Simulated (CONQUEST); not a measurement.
**ZnS under changes of volume**

One of the cells (19.727 Å³/atom); the others are scaled copies at fixed shape and fractional positions:

```
Zn S
1.0
     3.82121    0.00000    0.00000
     0.00000    3.82121    0.00000
     0.00000    0.00000    5.40400
Zn S
2 2
Direct
  0.00000 0.50000 0.25000
  0.50000 0.00000 0.75000
  0.00000 0.00000 0.00000
  0.50000 0.50000 0.50000
```

```yaml
Program: CONQUEST 1.3
Functional: PBE
Potentials_or_basis: PseudoDojo NC PBE, DZP, grid of 36 × 36 × 60 points
k_mesh: 7 × 7 × 5
Occupations: fermi-dirac, width 0.05 eV
Spin: no spin polarisation
```

```tsv
volume (Å³/atom)	energy over the lowest point (meV/atom)	pressure (GPa)	gap on the mesh (eV)
18.543	?	?	?
18.938	42.56	7.7	2.56
19.332	25.95	5.9	2.45
19.727	13.56	4.2	2.34
20.121	5.44	2.4	2.23
20.516	1.13	1.1	2.13
20.910	0.00	-0.1	2.03
```

Task: What does the run at 18.543 Å³/atom give?

Result: Energy over the lowest point 63.76 meV/atom; pressure 9.5 GPa; gap on the mesh 2.68 eV.

Worked out: A Birch-Murnaghan fit of order 3 (a polynomial in V^(-2/3)) to the other rows has its minimum at 20.84 Å³/atom with B0 = V·E''(V) = 68 GPa and B' = 3.9. It gives 64.28 meV/atom at 18.543 Å³/atom, against the run's 63.76, and -dE/dV = 9.9 GPa, against 9.5. A straight line through the other rows of the gap, of slope -5.37 eV per unit of ln V, extrapolates to 2.67 eV, against the run's 2.68.

Energies are extrapolated to zero smearing.

Caveats: an odd mesh through Γ misses points on the zone boundary, where band edges often lie; the basis of atomic orbitals isn't converged, which shifts pressures, moduli and gaps; the run breaks the cell's symmetry a little (some runs).

Timing: 7 timed runs behind this (PBE equation of state) took 21 to 22 s of wall time each (median 22 s), on one thread of Intel Xeon 6975P-C (Granite Rapids). Launch command: `Conquest`. The hosts were shared with other jobs.
